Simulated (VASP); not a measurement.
# SmS (Fm-3m) in VASP: a series of runs

The runs below take SmS through equation of state, with LDA.

Everything below comes from runs of VASP 6.6.1. Logs are shortened: lines on timing, memory, paths and dates and some standing lists are left out, and cuts for length are marked.

## (1) The crystal as given

Symmetry: Fm-3m, No. 225, cubic system. Conventional cell: a = 5.633 Å, b = 5.633 Å, c = 5.633 Å, α = 90.00°, β = 90.00°, γ = 90.00°. Sm (site symmetry m-3m) has 6 S at 2.82 Å as nearest neighbours. Around S (site symmetry m-3m) lie 6 Sm at 2.82 Å.

## (2) Equation of state, LDA, collinear spin, ferromagnetic start, 21.45 Å³/atom (a relaxed cell with its volume scaled by 0.96)

Input file INCAR:

```
SYSTEM = SmS
PREC = Accurate
ENCUT = 520
EDIFF = 1E-6
ISMEAR = -1
SIGMA = 0.05
LREAL = .FALSE.
LASPH = .TRUE.
NELM = 150
ALGO = Normal
ISIF = 2
LWAVE = .FALSE.
LCHARG = .FALSE.
ISPIN = 2
MAGMOM = 5 0
LORBIT = 11
LMAXMIX = 6
GGA = CA
```

Input file KPOINTS:

```
regular mesh
0
G
  8 8 8
  0 0 0
```

Input file POSCAR:

```
SmS                                     
1.0
    0.0000000000      2.7784874138      2.7784874138
    2.7784874138     -0.0000000000      2.7784874138
    2.7784874138      2.7784874138      0.0000000000
  Sm              S             
     1     1
Direct
     0.5000000000000000    0.5000000000000000    0.5000000000000000
     0.0000000000000000    0.0000000000000000    0.0000000000000000
```

Potentials or basis: VASP PAW PBE potentials, release 64 (Sm, S).

On the command line:

```console
> cat potpaw_PBE.64/Sm/POTCAR potpaw_PBE.64/S/POTCAR > POTCAR
> mpirun -np 1 vasp_std > vasp.out
```

OUTCAR:

```text
SYSTEM = SmS
   PREC = Accurate
   ENCUT = 520
   EDIFF = 1E-6
   ISMEAR = -1
   LREAL = .FALSE.
   LASPH = .TRUE.
   NELM = 150
   ISIF = 2
   ISPIN = 2
   LORBIT = 11
   GGA = CA

 ion  position               nearest neighbor table
   1  0.500  0.500  0.500-   2 2.78   2 2.78   2 2.78   2 2.78   2 2.78   2 2.78
   2  0.000  0.000  0.000-   1 2.78   1 2.78   1 2.78   1 2.78   1 2.78   1 2.78

  LATTYP: Found a face centered cubic cell.
 ALAT       =     5.5569748276

  Lattice vectors:

 A1 = (   0.0000000000,   2.7784874138,   2.7784874138)
 A2 = (   2.7784874138,   0.0000000000,   2.7784874138)
 A3 = (   2.7784874138,   2.7784874138,   0.0000000000)

Analysis of symmetry for initial positions (statically):
=====================================================================
 Subroutine PRICEL returns:
 Original cell was already a primitive cell.

 Routine SETGRP: Setting up the symmetry group for a
 face centered cubic supercell.

 Subroutine GETGRP returns: Found 48 space group operations
 (whereof 48 operations were pure point group operations)
 out of a pool of 48 trial point group operations.

The static configuration has the point symmetry O_h .

Analysis of symmetry for dynamics (positions and initial velocities):
=====================================================================
 Subroutine PRICEL returns:
 Original cell was already a primitive cell.

 Routine SETGRP: Setting up the symmetry group for a
 face centered cubic supercell.

 Subroutine GETGRP returns: Found 48 space group operations
 (whereof 48 operations were pure point group operations)
 out of a pool of 48 trial point group operations.

The dynamic configuration has the point symmetry O_h .

Analysis of structural, dynamic, and magnetic symmetry:
=====================================================================
 Subroutine PRICEL returns:
 Original cell was already a primitive cell.

 Routine SETGRP: Setting up the symmetry group for a
 face centered cubic supercell.

 Subroutine GETGRP returns: Found 48 space group operations
 (whereof 48 operations were pure point group operations)
 out of a pool of 48 trial point group operations.

The overall configuration has the point symmetry O_h .

 Subroutine INISYM returns: Found 48 space group operations
 (whereof 48 operations are pure point group operations),
 and found     1 'primitive' translations

----------------------------------------------------------------------------------------

                                     Primitive cell

  volume of cell :      42.8998

  direct lattice vectors                    reciprocal lattice vectors
     0.000000000  2.778487414  2.778487414    -0.179954027  0.179954027  0.179954027
     2.778487414  0.000000000  2.778487414     0.179954027 -0.179954027  0.179954027
     2.778487414  2.778487414  0.000000000     0.179954027  0.179954027 -0.179954027

  length of vectors
     3.929374583  3.929374583  3.929374583     0.311689518  0.311689518  0.311689518

  position of ions in fractional coordinates (direct lattice)
     0.500000000  0.500000000  0.500000000
     0.000000000  0.000000000  0.000000000

  ion indices of the primitive-cell ions
   primitive index   ion index
                 1           1
                 2           2

----------------------------------------------------------------------------------------

 KPOINTS: regular mesh

Automatic generation of k-mesh.
 Grid dimensions read from file:
 generate k-points for:    8    8    8

 Generating k-lattice:

  Cartesian coordinates                     Fractional coordinates (reciprocal lattice)
    -0.022494253  0.022494253  0.022494253     0.125000000  0.000000000  0.000000000
     0.022494253 -0.022494253  0.022494253     0.000000000  0.125000000  0.000000000
     0.022494253  0.022494253 -0.022494253     0.000000000  0.000000000  0.125000000

  Length of vectors
     0.038961190  0.038961190  0.038961190

  Shift w.r.t. Gamma in fractional coordinates (k-lattice)
     0.000000000  0.000000000  0.000000000

 Subroutine IBZKPT returns following result:
 ===========================================

 Found     29 irreducible k-points:

 Following reciprocal coordinates:
            Coordinates               Weight
  0.000000  0.000000  0.000000      1.000000
  0.125000  0.000000  0.000000      8.000000
  0.250000  0.000000  0.000000      8.000000
  0.375000  0.000000  0.000000      8.000000
  0.500000  0.000000  0.000000      4.000000
  0.125000  0.125000  0.000000      6.000000
[... 16 lines left out ...]
  0.500000  0.250000  0.125000     48.000000
 -0.375000  0.250000  0.125000     24.000000
 [... further k-points ...]
   k-points           NKPTS =     29   k-points in BZ     NKDIM =     29   number of bands    NBANDS=     18
   number of dos      NEDOS =    301   number of ions     NIONS =      2
   total plane-waves  NPLWV =  27000
   dimension x,y,z NGX =    30 NGY =   30 NGZ =   30
[... 84 lines left out ...]
 k-point     2 :       0.1250    0.0000    0.0000
  band No.  band energies     occupation
      1     -34.1282      1.00000
      2     -13.8764      1.00000
      3     -13.7310      1.00000
      4     -13.7310      1.00000
      5      -8.2095      1.00000
      6       1.9759      1.00000
[... 10 lines left out ...]
     17       6.6285      0.00000
     18       6.6560      0.00000

 k-point     3 :       0.2500    0.0000    0.0000
  band No.  band energies     occupation
      1     -34.1113      1.00000
      2     -14.2077      1.00000
      3     -13.7503      1.00000
      4     -13.7503      1.00000
      5      -7.6411      1.00000
      6       0.8125      1.00000
[... 412 lines left out ...]
 k-point    23 :       0.5000    0.2500    0.1250
  band No.  band energies     occupation
      1     -34.0852      1.00000
      2     -14.3863      1.00000
      3     -13.9470      1.00000
      4     -13.8218      1.00000
      5      -7.3069      1.00000
      6       0.2370      1.00000
[... 10 lines left out ...]
     17       9.2824      0.00000
     18       9.6075      0.00000

 k-point    24 :      -0.3750    0.2500    0.1250
  band No.  band energies     occupation
      1     -34.0796      1.00000
      2     -14.4438      1.00000
      3     -13.9612      1.00000
      4     -13.8456      1.00000
      5      -7.2160      1.00000
      6       0.1685      1.00000
[... 10 lines left out ...]
     17       8.2226      0.00000
     18      10.1557      0.00000

 [... further k-points ...]

 spin component 2

 k-point     1 :       0.0000    0.0000    0.0000
  band No.  band energies     occupation
      1     -31.8448      1.00000
      2     -11.9750      1.00000
      3     -11.9750      1.00000
      4     -11.9750      1.00000
      5      -8.3764      1.00000
      6       2.8766      1.00000
[... 10 lines left out ...]
     17       8.9593      0.00000
     18       9.0677      0.00000

 k-point     2 :       0.1250    0.0000    0.0000
  band No.  band energies     occupation
      1     -31.8360      1.00000
      2     -12.2054      1.00000
      3     -11.9840      1.00000
      4     -11.9840      1.00000
      5      -8.0676      1.00000
      6       2.2359      1.00000
[... 10 lines left out ...]
     17       9.0023      0.00000
     18       9.0025      0.00000

 k-point     3 :       0.2500    0.0000    0.0000
  band No.  band energies     occupation
      1     -31.8144      1.00000
      2     -12.6616      1.00000
      3     -12.0051      1.00000
      4     -12.0051      1.00000
      5      -7.4031      1.00000
      6       1.0517      1.00000
[... 412 lines left out ...]
 k-point    23 :       0.5000    0.2500    0.1250
  band No.  band energies     occupation
      1     -31.7814      1.00000
      2     -12.8768      1.00000
      3     -12.2509      1.00000
      4     -12.0932      1.00000
      5      -7.0859      1.00000
      6       0.4898      1.00000
[... 10 lines left out ...]
     17      10.1771      0.00000
     18      10.4751      0.00000

 k-point    24 :      -0.3750    0.2500    0.1250
  band No.  band energies     occupation
      1     -31.7743      1.00000
      2     -12.9464      1.00000
      3     -12.2670      1.00000
      4     -12.1241      1.00000
      5      -6.9973      1.00000
      6       0.4287      1.00000
[... 10 lines left out ...]
     17       9.5292      0.00000
     18      11.0625      0.00000

 [... further k-points ...]

------------------------ aborting loop because EDIFF is reached ----------------------------------------

  FORCE on cell =-STRESS in cart. coord.  units (eV):
  Direction    XX          YY          ZZ          XY          YZ          ZX
  --------------------------------------------------------------------------------------
  -------------------------------------------------------------------------------------
  Total        0.8637472      0.8637472      0.8637472     -0.0000000     -0.0000000      0.0000000
  in kB       32.2583327     32.2583327     32.2583327     -0.0000000     -0.0000000      0.0000000
  external PRESSURE =      32.2583327 kB  Pullay stress =       0.0000000 kB

 VOLUME and BASIS-vectors are now :
 -----------------------------------------------------------------------------
  energy-cutoff  :      520.00
  volume of cell :       42.90
      direct lattice vectors                 reciprocal lattice vectors
     0.000000000  2.778487414  2.778487414    -0.179954027  0.179954027  0.179954027
     2.778487414  0.000000000  2.778487414     0.179954027 -0.179954027  0.179954027
     2.778487414  2.778487414  0.000000000     0.179954027  0.179954027 -0.179954027

 POSITION                                       TOTAL-FORCE (eV/Angst)
 -----------------------------------------------------------------------------------
      2.77849      2.77849      2.77849        -0.000000     -0.000000     -0.000000
      0.00000      0.00000      0.00000         0.000000      0.000000      0.000000
 -----------------------------------------------------------------------------------
    total drift:                                0.000000     -0.000000      0.000000

  FREE ENERGIE OF THE ION-ELECTRON SYSTEM (eV)
  ---------------------------------------------------
  free  energy   TOTEN  =       -18.8071328576 eV

  energy  without entropy=      -18.7153040340  energy(sigma->0) =      -18.76121845

 total charge

# of ion       s       p       d       f       tot
--------------------------------------------------
    1        2.019   5.638   0.510   5.482  13.649
    2        1.314   2.447   0.000   0.000   3.762
--------------------------------------------------
tot          3.333   8.085   0.510   5.482  17.410

 magnetization (x)

# of ion       s       p       d       f       tot
--------------------------------------------------
    1       -0.010  -0.066   0.100   5.409   5.434
    2       -0.008  -0.063   0.000   0.000  -0.071
--------------------------------------------------
tot         -0.018  -0.129   0.100   5.409   5.363
```

Wall time 48 s (1 thread of Intel Xeon 6975P-C (Granite Rapids), shared host); peak memory 0.19 GiB.

What came out:

```
Free energy                                           : -18.8071 eV
Pressure                                              : 3.2 GPa
Band gap on the k mesh                                : none (metal or under the smearing width)
Net moment                                            : 5.77 μB per cell
Site moments                                          : Sm +5.43; S -0.07 μB
Valence electrons inside the program's atomic spheres : Sm 13.65; S 3.76
```

Caveat: the magnetic or orbital state may not be the lowest; the PAW data sets were made with another functional, which shifts forces and pressure a little; spin-orbit coupling is left out, which moves the levels of the heavy elements; without U or exact exchange the f levels are misplaced, which can close gaps and shift moments and volumes.

## (3) Equation of state, LDA, collinear spin, ferromagnetic start, 21.90 Å³/atom (a relaxed cell with its volume scaled by 0.98)

INCAR is that of step 2.

KPOINTS is that of step 2.

Input file POSCAR:

```
SmS                                     
1.0
    0.0000000000      2.7976500015      2.7976500015
    2.7976500015     -0.0000000000      2.7976500015
    2.7976500015      2.7976500015      0.0000000000
  Sm              S             
     1     1
Direct
     0.5000000000000000    0.5000000000000000    0.5000000000000000
     0.0000000000000000    0.0000000000000000    0.0000000000000000
```

Potentials or basis: VASP PAW PBE potentials, release 64 (Sm, S).

On the command line:

```console
> cat potpaw_PBE.64/Sm/POTCAR potpaw_PBE.64/S/POTCAR > POTCAR
> mpirun -np 1 vasp_std > vasp.out
```

Wall time 52 s (1 thread of Intel Xeon 6975P-C (Granite Rapids), shared host); peak memory 0.19 GiB.

It converged, with:

| Property | Result |
| --- | --- |
| Free energy | -18.8206 eV |
| Pressure | 1.5 GPa |
| Band gap on the k mesh | none (metal or under the smearing width) |
| Net moment | 5.79 μB per cell |
| Site moments | Sm +5.45; S -0.07 μB |
| Valence electrons inside the program's atomic spheres | Sm 13.64; S 3.75 |

Caveat: the magnetic or orbital state may not be the lowest; the PAW data sets were made with another functional, which shifts forces and pressure a little; spin-orbit coupling is left out, which moves the levels of the heavy elements; without U or exact exchange the f levels are misplaced, which can close gaps and shift moments and volumes.

## (4) Equation of state, LDA, collinear spin, ferromagnetic start, 22.34 Å³/atom

INCAR is that of step 3.

KPOINTS is that of step 3.

Input file POSCAR:

```
SmS                                     
1.0
    0.0000000000      2.8165536155      2.8165536155
    2.8165536155     -0.0000000000      2.8165536155
    2.8165536155      2.8165536155      0.0000000000
  Sm              S             
     1     1
Direct
     0.5000000000000000    0.5000000000000000    0.5000000000000000
     0.0000000000000000    0.0000000000000000    0.0000000000000000
```

On the command line:

```console
> cat potpaw_PBE.64/Sm/POTCAR potpaw_PBE.64/S/POTCAR > POTCAR
> mpirun -np 1 vasp_std > vasp.out
```

Wall time 55 s (1 thread of Intel Xeon 6975P-C (Granite Rapids), shared host); peak memory 0.2 GiB.

It converged, with:

| Property | Result |
| --- | --- |
| Free energy | -18.8252 eV |
| Pressure | 0.0 GPa |
| Band gap on the k mesh | none (metal or under the smearing width) |
| Net moment | 5.82 μB per cell |
| Site moments | Sm +5.46; S -0.07 μB |
| Valence electrons inside the program's atomic spheres | Sm 13.62; S 3.75 |

Caveat: the magnetic or orbital state may not be the lowest; the PAW data sets were made with another functional, which shifts forces and pressure a little; spin-orbit coupling is left out, which moves the levels of the heavy elements; without U or exact exchange the f levels are misplaced, which can close gaps and shift moments and volumes.

## (5) Equation of state, LDA, collinear spin, ferromagnetic start, 22.79 Å³/atom (a relaxed cell with its volume scaled by 1.02)

INCAR is that of step 4.

KPOINTS is that of step 4.

Input file POSCAR:

```
SmS                                     
1.0
    0.0000000000      2.8352068320      2.8352068320
    2.8352068320     -0.0000000000      2.8352068320
    2.8352068320      2.8352068320      0.0000000000
  Sm              S             
     1     1
Direct
     0.5000000000000000    0.5000000000000000    0.5000000000000000
     0.0000000000000000    0.0000000000000000    0.0000000000000000
```

On the command line:

```console
> cat potpaw_PBE.64/Sm/POTCAR potpaw_PBE.64/S/POTCAR > POTCAR
> mpirun -np 1 vasp_std > vasp.out
```

It took 46 s on 1 thread of Intel Xeon 6975P-C (Granite Rapids), shared host; peak memory 0.19 GiB.

Results (log left out):

```
Free energy                                           : -18.8218 eV
Pressure                                              : -1.4 GPa
Band gap on the k mesh                                : none (metal or under the smearing width)
Net moment                                            : 5.84 μB per cell
Site moments                                          : Sm +5.48; S -0.07 μB
Valence electrons inside the program's atomic spheres : Sm 13.61; S 3.74
```

Caveat: the magnetic or orbital state may not be the lowest; the PAW data sets were made with another functional, which shifts forces and pressure a little; spin-orbit coupling is left out, which moves the levels of the heavy elements; without U or exact exchange the f levels are misplaced, which can close gaps and shift moments and volumes.

## (6) Equation of state, LDA, collinear spin, ferromagnetic start, 23.24 Å³/atom (a relaxed cell with its volume scaled by 1.04)

INCAR is that of step 5.

KPOINTS is that of step 5.

Input file POSCAR:

```
SmS                                     
1.0
    0.0000000000      2.8536177819      2.8536177819
    2.8536177819     -0.0000000000      2.8536177819
    2.8536177819      2.8536177819      0.0000000000
  Sm              S             
     1     1
Direct
     0.5000000000000000    0.5000000000000000    0.5000000000000000
     0.0000000000000000    0.0000000000000000    0.0000000000000000
```

Potentials or basis: VASP PAW PBE potentials, release 64 (Sm, S).

On the command line:

```console
> cat potpaw_PBE.64/Sm/POTCAR potpaw_PBE.64/S/POTCAR > POTCAR
> mpirun -np 1 vasp_std > vasp.out
```

Run time: 43 s. Hardware: 1 thread of Intel Xeon 6975P-C (Granite Rapids), shared host; peak memory 0.2 GiB.

Results (log left out):

| Item | Value |
| --- | --- |
| Free energy | -18.8111 eV |
| Pressure | -2.7 GPa |
| Band gap on the k mesh | none (metal or under the smearing width) |
| Net moment | 5.85 μB per cell |
| Site moments | Sm +5.49; S -0.07 μB |
| Valence electrons inside the program's atomic spheres | Sm 13.60; S 3.73 |

Caveat: the magnetic or orbital state may not be the lowest; the PAW data sets were made with another functional, which shifts forces and pressure a little; spin-orbit coupling is left out, which moves the levels of the heavy elements; without U or exact exchange the f levels are misplaced, which can close gaps and shift moments and volumes.

## (7) Equation of state, LDA, collinear spin, ferromagnetic start

Potentials or basis: VASP PAW PBE potentials, release 64 (Sm, S).

No new run: the results of the series are fitted here.

What came out:

```
Equilibrium volume                      : 22.37 Å³/atom
Bulk modulus                            : 72 GPa
Pressure derivative of the bulk modulus : 4.0 (rough: it moves with the points fitted)
```

Energy against volume, from the lowest point:
```csv
volume (Å³/atom),energy (meV/atom)
21.450,9.06
21.897,2.33
22.344,0.00
22.791,1.72
23.237,7.05
```

Caveat: the magnetic or orbital state may not be the lowest; the PAW data sets were made with another functional, which shifts forces and pressure a little; spin-orbit coupling is left out, which moves the levels of the heavy elements; without U or exact exchange the f levels are misplaced, which can close gaps and shift moments and volumes. The state reached can hang on the start; a lower one may exist.
